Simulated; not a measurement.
Input and command of a calculation (plane waves; scalar-relativistic PAW potentials unless the input names others):

```yaml
crystal:
  lattice:
    - [3.1407285108, 0.0, 0.0]
    - [-1.5703642554, 2.7199506767, 0.0]
    - [0.0, 0.0, 28.0139064959]
  atoms:
    - { symbol: Mo, position: [0.6666666667, 0.3333333333, 0.0] }
    - { symbol: Mo, position: [0.3333333333, 0.6666666667, 0.775531177] }
    - { symbol: Mo, position: [0.3333333333, 0.6666666667, 0.224468823] }
    - { symbol: S, position: [0.3333333333, 0.6666666667, 0.0556609006] }
    - { symbol: S, position: [0.6666666667, 0.3333333333, 0.8311968859] }
    - { symbol: S, position: [0.6666666667, 0.3333333333, 0.2800842459] }
    - { symbol: S, position: [0.3333333333, 0.6666666667, 0.9443390994] }
    - { symbol: S, position: [0.6666666667, 0.3333333333, 0.7199157541] }
    - { symbol: S, position: [0.6666666667, 0.3333333333, 0.1688031141] }
basis:
  ecutwfc: 420
kpoints:
  mp_grid: { grid: [12, 12, 1] }
hamiltonian:
  xc: PBE-sol
scf:
  occupations: { method: gaussian, width: 0.02 }
  max_iter: 50
output:
  forces: true
  eigenvalues: true
  stress: true
```

```bash
dft run input.yaml --threads 2 --pin off --max-ram 5120MiB --backend cpu --events-out ev --progress --plain --runs-dir out
```

Problem. Will this input run?

Solution. The program refuses it, because of an unknown functional (hamiltonian.xc: "pbesol" → "PBE-sol"; the functional meant is spelt pbesol). With the sound run's settings it is accepted.

Abridged log:
```
Error: YAML parse error: error: line 21 column 7: hamiltonian.xc: unknown variant `PBE-sol`, expected one of `lda`, `lda-pw`, `pw92`, `pbe`, `pbesol`, `rpbe`, `revpbe`, `blyp`, `pbe0`, `revpbe0`, `b3lyp`, `b3lyp5`, `hse06`, `wpbeh`, `hiss`, `lc_wpbe`, `cam_b3lyp`, `hf`, `r2scan`, `r2scanh`, `r2scan0`, `r2scan50`
  --> <input>:21:7
   |
19 |   mp_grid: { grid: [12, 12, 1] }
20 | hamiltonian:
21 |   xc: PBE-sol
   |       ^ hamiltonian.xc: unknown variant `PBE-sol`, expected one of `lda`, `lda-pw`, `pw92`, `pbe`, `pbesol`, `rpbe`, `revpbe`, `blyp`, `pbe0`, `revpbe0`, `b3lyp`, `b3lyp5`, `hse06`, `wpbeh`, `hiss`, `lc_wpbe`, `cam_b3lyp`, `hf`, `r2scan`, `r2scanh`, `r2scan0`, `r2scan50`
22 | scf:
23 |   occupations: { method: gaussian, width: 0.02 }
   |
```